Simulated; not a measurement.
## SiO2: comparing deformations

All numbers below come from DFT PBE, scalar-relativistic, plane waves, PAW. The runs took a 420 eV cutoff, a Γ-centred 6×6×6 mesh and Gaussian smearing (0.05 eV). No spin polarisation. Energies are free energies at this smearing, counted from the undisturbed cell; pressure is positive in compression.

The undisturbed cell (relaxed at this level; this form isn't the usual structure):

```
Si O
1.0
    -2.51337    2.51337    3.68939
     2.51337   -2.51337    3.68939
     2.51337    2.51337   -3.68939
Si O
2 4
Direct
  0.00000 0.00000 0.00000
  0.75000 0.25000 0.50000
  0.96701 0.62500 0.84201
  0.37500 0.21701 0.34201
  0.78299 0.12500 0.15799
  0.87500 0.03299 0.65799
```

The cell is strained by ε times a Voigt pattern (xx, yy, zz, yz, xz, xy; engineering shear) with fractional coordinates fixed. τ = (1/V0) dE/dε comes from the stress tensor. Of each scan, only the three points used here are listed.

| pattern | ε | τ (GPa) |
| --- | --- | --- |
| (1, 1, 0, 0, 0, 0) | -0.0250 | -17.54 |
| (1, 1, 0, 0, 0, 0) | 0.0000 | -0.05 |
| (1, 1, 0, 0, 0, 0) | 0.0250 | 15.05 |
| (0, 0, 1, 0, 0, 0) | -0.0250 | -4.73 |
| (0, 0, 1, 0, 0, 0) | 0.0000 | 0.02 |
| (0, 0, 1, 0, 0, 0) | 0.0250 | 4.59 |
| (0, 0, 0, 0, 0, 1) | -0.0075 | -0.58 |
| (0, 0, 0, 0, 0, 1) | 0.0000 | 0.00 |
| (0, 0, 0, 0, 0, 1) | 0.0075 | 0.58 |
| (1, 0, 0, 0, 0, 0) | -0.0050 | -1.42 |
| (1, 0, 0, 0, 0, 0) | 0.0000 | -0.03 |
| (1, 0, 0, 0, 0, 0) | 0.0050 | 1.34 |

Task: Which constants do the scans give, and which deformation costs least for the same size of strain tensor?

Result: The slope dτ/dε at zero (parabola through three points) is pᵀCp: (1, 1, 0, 0, 0, 0) gives C11 + C22 + 2 C12 = 652 GPa; (0, 0, 1, 0, 0, 0) gives C33 = 186 GPa; (0, 0, 0, 0, 0, 1) gives C66 = 77 GPa; (1, 0, 0, 0, 0, 0) gives C11 = 277 GPa. The size of the strain tensor, ε:ε, is ε² times 2.0, 1.0, 0.5, 1.0. Per unit of it the stiffnesses are 326, 186, 154, 277 GPa, so (0, 0, 0, 0, 0, 1) is the softest of these: at ε:ε = (1 %)² the quadratic term costs 0.75 meV/atom against 1.58 for the stiffest. These are clamped-ion values.

Forces appear on the atoms along this scan, and letting them relax would lower the energy and soften the response.

Time and hardware: 42 of the runs behind this (PBE single point; inputs of 6 atoms) took 2.4 to 10 s of wall time each (median 2.8 s), on 1 to 2 threads of Arm Neoverse V2. Launch command of the longest: `dft run input.yaml --threads 1 --pin off --max-ram 2560MiB --backend cpu --events-out ev --progress --plain --runs-dir out`. The hosts were shared, and the program was a development build.
